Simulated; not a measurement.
**How far is PAW off for RhO$_{2}$?**

```
Rh O
1.0
     4.48900    0.00000    0.00000
     0.00000    4.48900    0.00000
     0.00000    0.00000    3.09000
Rh O
2 4
Direct
  0.00000 0.00000 0.00000
  0.50000 0.50000 0.50000
  0.30700 0.30700 0.00000
  0.19300 0.80700 0.50000
  0.69300 0.69300 0.00000
  0.80700 0.19300 0.50000
```

Atoms are numbered in the order listed.

The cell comes from COD entry 1538934, which wasn't checked; take it as a given geometry.

All numbers are computed: DFT, PBE, PAW with the program's default frozen-core files, scalar-relativistic; DFT, PBE, all-electron PAW with datasets made for the crystal, scalar-relativistic; DFT, PBE, all-electron LAPW, scalar-relativistic.

For PAW: a Γ-centred 6×6×9 k mesh, Fermi–Dirac smearing of 0.03 eV, cutoff 420 eV, no spin polarisation. The crystal-made all-electron datasets (AE datasets) take a cutoff of 500 eV at this cell. LAPW targets a basis error of 0.5 meV/atom. The runs share mesh, smearing and spin set-up. Plane-wave (PAW) pressures include the program's estimate of the Pulay term.

Stress and pressure are positive in compression.

Spin–orbit coupling is left out, which moves gradients at and beside heavy atoms by some per cent and at worst by a factor of two.

In a metal, gradients converge slowly with the k mesh: the values move by tens of per cent from one mesh to another, at times in sign, so only the comparison on one mesh counts.

Levels count from the Fermi level.

| quantity | PAW | AE datasets | LAPW |
| --- | --- | --- | --- |
| pressure (GPa) | 5.84 | 5.90 | 5.89 |
| stress xx (GPa) | 5.47 | 5.52 | 5.51 |
| stress zz (GPa) | ? | 6.66 | 6.65 |
| force on O3, y (eV/Å) | -0.055 | -0.058 | -0.058 |
| highest filled level at Z (eV) | -0.697 | -0.697 | -0.697 |
| lowest empty level at Z (eV) | 0.258 | 0.257 | 0.257 |
| highest filled level at X (eV) | -0.332 | -0.333 | -0.333 |
| lowest empty level at X (eV) | 3.070 | 3.069 | 3.069 |
| highest filled level at Γ (eV) | -1.446 | -1.443 | -1.443 |
| lowest empty level at Γ (eV) | 0.316 | 0.315 | 0.315 |
| field gradient Vzz at Rh1 (10²¹ V/m²) | -6.30 | ? | – |
| field gradient Vzz at O3 (10²¹ V/m²) | ? | -9.06 | – |

(1) What belongs in the row "field gradient Vzz at Rh1 (10²¹ V/m²)", column "AE datasets"?

(2) Give the missing entry: row "stress zz (GPa)", column "PAW".

(3) Fill in "PAW" for the row "field gradient Vzz at O3 (10²¹ V/m²)".

Results:

(1) -6.54.

(2) 6.58.

(3) -9.22.

Timing: 3 timed runs behind this (inputs of 6 atoms) took 27 to 74 s of wall time each, on 2 threads (processor not recorded). The program was a development build.
